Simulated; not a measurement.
The cell is COD entry 9008768, as deposited and not checked against the literature; nothing was relaxed. The listed cell was then made from it by scaling, straining or moving an atom.

An input for YN: DFT, PBE, all-electron PAW with datasets made for the crystal, scalar-relativistic.

Command: `dft run input.yaml --threads 1 --pin off --max-ram 3072MiB --backend cpu --events-out ev --progress --plain --runs-dir out` The run took 7.2 s on 1 thread of Arm Neoverse V1, with other jobs on the host, peak memory 0.4 GiB.

```yaml
crystal:
  lattice:
    - [0.0, 2.4385, 2.462885]
    - [2.4385, 0.0, 2.462885]
    - [2.4385, 2.4385, 0.0]
  atoms:
    - { symbol: "Y", position: [0.0, 0.0, 0.0] }
    - { symbol: "N", position: [0.5, 0.5, 0.5] }
kpoints:
  mp_grid: { grid: [9, 9, 9] }
scf:
  occupations: { method: fermi_dirac, width: 0.03 }
hamiltonian:
  xc: pbe
  pseudopotentials: { kind: all_electron, datasets: crystal }
output:
  forces: true
  stress: true
  eigenvalues: true
  efg: { contact_densities: true }
```

The results part of the log:

```
2 of the run's printed levels, from -27.08 eV on, may lie off, as they stand: their residual norms reach 0.0010 eV (residual_norms_ev in the JSON report holds each one's)
SCF 1 converged in 9 iterations: F = -93612.858030 eV  dr2 = 3.01e-8
  Residual-converged pass: ⟨swp⟩=4.7  Hψ=2691  notcnv=0  max |occ|·‖R‖ = 5.3e-6 eV (tolerance 5.3e-6 eV)  dr2=2.88e-8  dr2_onsite=1.84e-8  max |Δocc| = 2.1e-9
  greatest PAW one-centre occupation: 0.989 electrons in one spin orbital (limit 2), on the Y atom at site 0 (counted from 0), in its partial waves of l = 0
SCF converged after 9 iterations
Free energy (F): -93612.858030 eV
Harris-Foulkes:  -93612.858030 eV  (|F-HF|=1.71e-8)
Internal energy: -93612.857973 eV  (E = F + TS)
E sigma→0 (E₀):  -93612.858001 eV
Entropy (-TS):   -0.000057 eV (-0.028 meV/atom)
Past the cutoff: the bands carry plane waves up to 1.75 times it, of which those up to 1.5 times it add -0.000185 eV an atom, each by itself; the spheres take 0.000109 eV an atom off the energy for waves past 1.75 times it
By the cutoff:   a pressure is off by up to 0.005 GPa (1.2 times the spheres' own share and the shells' term, over an atom's volume, and 0.004 GPa: a bound that held against runs at twice the plane waves)
Past the cutoffs: a stress includes 0.0015 GPa for waves and charges beyond them, in addition to the slope of what the spheres take
In the spheres:  the bands' charges fall short by 1.1e-7 e at most (sound up to 1e-3)
Fermi energy:    13.728930 eV
--- Per-component energies (eV) ---
  The terms above E_closure are by the made datasets' own strengths, without shells solved beside the bands.
--- Forces (eV/Å), atoms counted from 1 ---
  atom   1  Y     -0.00000000    -0.00000000    -0.00000000
  atom   2  N      0.00000000     0.00000000    -0.00000000
  max |Σ_I F_I| component: 6.31e-30 eV/Å
--- Stress (GPa, compression-positive) ---
        2.136953       0.000000       0.000000
        0.000000       2.136953       0.000000
        0.000000      -0.000000      -0.228260
  P = ⅓ Tr σ = 1.3485 GPa (13.485 kbar)
--- PAW observables at the nuclei: V_zz in 10²¹ V/m², potentials from the cell's mean, atoms counted from 1 ---
  atom   1  Y  V_zz =    +1.434006   η = 0.0000   by run symmetry: allowed
            electrostatic potential = -5719.314470 V   contact ρ = 443960.858618 e/Å³
  atom   2  N  V_zz =    +0.308164   η = 0.0000   by run symmetry: allowed
            electrostatic potential = -520.723108 V   contact ρ = 1415.798230 e/Å³
--- Band table (eV; the first three rows and the last of 75) ---
  k-point 0: bands = ["-27.1981", "-6.8604", "-6.8513", "-6.8513", "0.7299", "13.5827", "13.6252", "13.6252", "16.6914", "16.7787"]
  k-point 1: bands = ["-27.1844", "-7.0038", "-6.8681", "-6.8603", "0.9387", "12.8663", "13.1917", "13.2171", "16.8356", "17.0303"]
  k-point 2: bands = ["-27.1496", "-7.3557", "-6.8952", "-6.8830", "1.4524", "11.5196", "12.4217", "12.4411", "17.1375", "17.8215"]
  k-point 74: bands = ["-27.0451", "-7.6686", "-7.2367", "-7.1466", "1.2536", "12.0246", "12.5604", "12.9940", "14.5528", "20.9010"]
```
